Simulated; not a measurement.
**AlHO2, settings compared**

Input:

```yaml
crystal:
  lattice:
    - [4.67450396, 0.0, 0.0]
    - [0.0, 4.18779137, 0.0]
    - [0.0, 0.0, 2.80849134]
  atoms:
    - { symbol: Al, position: [0.0, 0.27452, 0.0] }
    - { symbol: Al, position: [0.5, 0.72548, 0.5] }
    - { symbol: O, position: [0.342, 0.4985, 0.0] }
    - { symbol: O, position: [0.842, 0.5015, 0.5] }
    - { symbol: O, position: [0.64559, 0.99916, 0.0] }
    - { symbol: O, position: [0.14559, 0.00084, 0.5] }
    - { symbol: H, position: [0.547, 0.157, 0.0] }
    - { symbol: H, position: [0.047, 0.843, 0.5] }
  symmetry: { tolerance: 0.0003 }
kpoints:
  mp_grid: { grid: [4, 4, 6], shift: [0, 0, 0] }
magnetization:
  spin_polarized: false
scf:
  occupations: { method: fermi_dirac }
hamiltonian:
  pseudopotentials: { kind: paw }
  xc: pbe
basis:
  ecutwfc: 420
output:
  forces: true
  stress: true
  eigenvalues: true
```

Launch command:

```bash
dft run input.yaml --threads 1 --pin off --max-ram 2560MiB --backend cpu --events-out ev --progress --plain --runs-dir out
```

Origin of the cell: a database entry, scaled a little.

The smearing width isn't typed, so it takes its default of 0.1 eV.

Output of this run (shortened):

```
SCF iter   1: F=—  HF=-3381.936187 eV  Δρ=3.31e-3  dr2=3.30e-3
SCF iter   2: F=—  HF=-3381.931486 eV  Δρ=1.34e-3  dr2=5.05e-4  defer=1
SCF iter   3: F=—  HF=-3381.930114 eV  Δρ=3.07e-4  dr2=3.15e-5  defer=1
SCF iter   4: F=—  HF=-3381.929940 eV  Δρ=6.60e-5  dr2=1.01e-6  defer=1
SCF iter   5: F=-3381.929939 eV  HF=-3381.929939 eV  Δρ=1.72e-5  dr2=8.33e-8  defer=1
SCF iter   6: F=-3381.929939 eV  HF=-3381.929939 eV  Δρ=3.20e-6  dr2=2.49e-9
SCF 1 converged in 6 iterations: F = -3381.929939 eV  dr2 = 2.49e-9
SCF converged after 6 iterations
Free energy (F): -3381.929939 eV
Harris-Foulkes:  -3381.929939 eV  (|F-HF|=7.85e-10)
Internal energy: -3381.929939 eV  (E = F + TS)
E sigma→0 (E₀):  -3381.929939 eV
Fermi energy:    10.637899 eV
--- Per-component energies (eV) ---
  E_band       = -6.838439
  E_kinetic    = 811.139505
  E_local      = -1408.128487  (includes V_loc(G=0)·N_el)
  E_nonlocal   = 218.852402
  E_hartree    = 499.609909
  E_xc         = -400.934706
  E_vxc        = -469.049526  (∫ρ·V_xc dr)
  E_paw        = -1574.409897  (= ΣΔE_a)
  E_vpaw       = -158.879295  (= ΣTr[D̂ρ^β])
  E_aug_tail   = 0.006574  (compensation charges beyond the density's cutoff)
  E_ewald      = -1528.065239
  E_smearing   = -0.000000  (= −TS)
  Σ components = -3381.929939   (vs F -3381.929939, Δ=0.00e0)
--- Forces (eV/Å), atoms counted from 1 ---
  atom   1  Al     0.282645     1.419717    -0.000000
  atom   2  Al     0.282645    -1.419717    -0.000000
  atom   3  O     -0.216015     0.429348     0.000000
  atom   4  O     -0.216015    -0.429348     0.000000
  atom   5  O      8.753456   -12.093587    -0.000000
  atom   6  O      8.753456    12.093587    -0.000000
  atom   7  H     -8.820079    12.487468     0.000000
  atom   8  H     -8.820079   -12.487468     0.000000
  max |Σ_I F_I| component: 1.52e-5 eV/Å
--- Stress (GPa, compression-positive) ---
       35.770837       0.000000      -0.000000
        0.000000      62.188924       0.000000
       -0.000000       0.000000      12.288806
  P = ⅓ Tr σ = 36.7495 GPa (367.495 kbar)
```

The same input was run again with these changes:

1. `kpoints.mp_grid.grid` [4, 4, 6] → [1, 1, 2]
2. `scf.occupations.method` fermi_dirac → tetrahedron_uncorrected
3. `accuracy` default → medium; `scf.lower_state_search` default → standard; `scf.occupations.method` fermi_dirac → tetrahedron_uncorrected
4. `scf.mixing.preconditioner` default → local_kerker

```json
{"run": "base", "end": "converged", "SCF iterations": "6", "P (GPa)": "36.75", "max force component (eV/Å)": "12.487", "moment (μB)": "–", "ΔE(σ→0) (meV/atom)": "0"}
{"run": "1", "end": "converged", "SCF iterations": "6", "P (GPa)": "33.23", "max force component (eV/Å)": "12.676", "moment (μB)": "–", "ΔE(σ→0) (meV/atom)": "9.24"}
{"run": "2", "end": "converged", "SCF iterations": "6", "P (GPa)": "36.75", "max force component (eV/Å)": "12.487", "moment (μB)": "–", "ΔE(σ→0) (meV/atom)": "0.00"}
{"run": "3", "end": "converged", "SCF iterations": "6", "P (GPa)": "36.75", "max force component (eV/Å)": "12.487", "moment (μB)": "–", "ΔE(σ→0) (meV/atom)": "0.00"}
{"run": "4", "end": "converged", "SCF iterations": "6", "P (GPa)": "36.75", "max force component (eV/Å)": "12.488", "moment (μB)": "–", "ΔE(σ→0) (meV/atom)": "0.00"}
```

Energies are compared only where functional, datasets, charge and starting cell are the same.

Not properties of the system: run 1 (too coarse or loose: `kpoints.mp_grid.grid` = [1, 1, 2]).

Caveats of the base run: the database entry stands far from equilibrium and may be faulty.

The base run took 2 s on 1 thread of Intel(R) Xeon(R) 6975P-C (Granite Rapids), with other jobs on the host, peak memory 0.39 GiB, from the program's own first density.
